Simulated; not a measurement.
LaSi

The computed numbers are results of PBE, scalar-relativistic (no spin polarisation) in a plane-wave PAW code at 420 eV, 8×8×4 k-mesh, Gaussian smearing of 0.05 eV. The datasets are the program's generated set soft_2.

```yaml
crystal:
  lattice:
    - [2.29330, -6.73219, 0.00000]
    - [2.29330, 6.73219, 0.00000]
    - [0.00000, 0.00000, 6.63899]
  atoms:
    - { symbol: La, position: [0.27522, 0.72478, 0.25000] }
    - { symbol: La, position: [0.72478, 0.27522, 0.75000] }
    - { symbol: La, position: [0.55138, 0.44862, 0.25000] }
    - { symbol: La, position: [0.44862, 0.55138, 0.75000] }
    - { symbol: Si, position: [0.09128, 0.90872, 0.93708] }
    - { symbol: Si, position: [0.90872, 0.09128, 0.06292] }
    - { symbol: Si, position: [0.90872, 0.09128, 0.43708] }
    - { symbol: Si, position: [0.09128, 0.90872, 0.56292] }
```

The chain of runs began from a structure of the Materials Project database, expanded in volume; all values here are this work's own. Such entries can be computed or ordered models and not known phases.

The cell above was scaled in volume, and shape and atoms were relaxed at each volume within its symmetry. Energies are counted from the cell above.

The cell is relaxed to zero pressure at this level.

| V (Å³/atom) | ΔE (meV/atom) | P (GPa) |
| --- | --- | --- |
| 24.22 | 16.5 | 3.9 |
| 24.60 | 8.5 | 2.8 |
| 25.11 | 2.1 | 1.3 |
| 25.62 | 0.0 | 0.0 |
| 26.14 | 2.0 | -1.2 |
| 26.65 | 7.7 | -2.4 |
| 27.42 | 22.8 | -3.9 |
| 28.19 | 44.6 | -5.2 |

Task: What do the points give for the equilibrium volume, the bulk modulus and its pressure derivative (third-order Birch–Murnaghan)?

Result: V0 = 25.62 Å³/atom, B0 = 63 GPa, B0′ = 3.1.

B0·V0 = 63.5 GPa × 25.62 Å³ = 10.15 eV/atom sets the scale: near the minimum ΔE ≈ ½ B0 V0 x², with x = V/V0 − 1, and a pressure of 0.6 GPa squeezes the volume by about 1 %. At the ends of the curve: x = −5.5 % predicts 15.3 meV/atom and the run gives 16.5; x = +10.0 % predicts 50.9 meV/atom and the run gives 44.6. Compression costs more and expansion less than the parabola says, since the crystal stiffens as it shrinks; B0′ measures that.

Spin–orbit coupling, which matters for such heavy elements, is left out. The run is a metal.

Wall time of the runs with 8 atoms in the input, where recorded: PBE fixed-volume relaxation (7 runs), 38 to 48 s each; PBE single point, 67 s. They ran on 4 threads of Arm Neoverse V1. Launch command: `dft run input.yaml --threads 4 --pin off --max-ram 8192MiB --backend cpu --events-out ev --progress --plain --runs-dir out`. The times give a sense of scale, and aren't a controlled comparison. The hosts were shared with other jobs. The program was a development build.
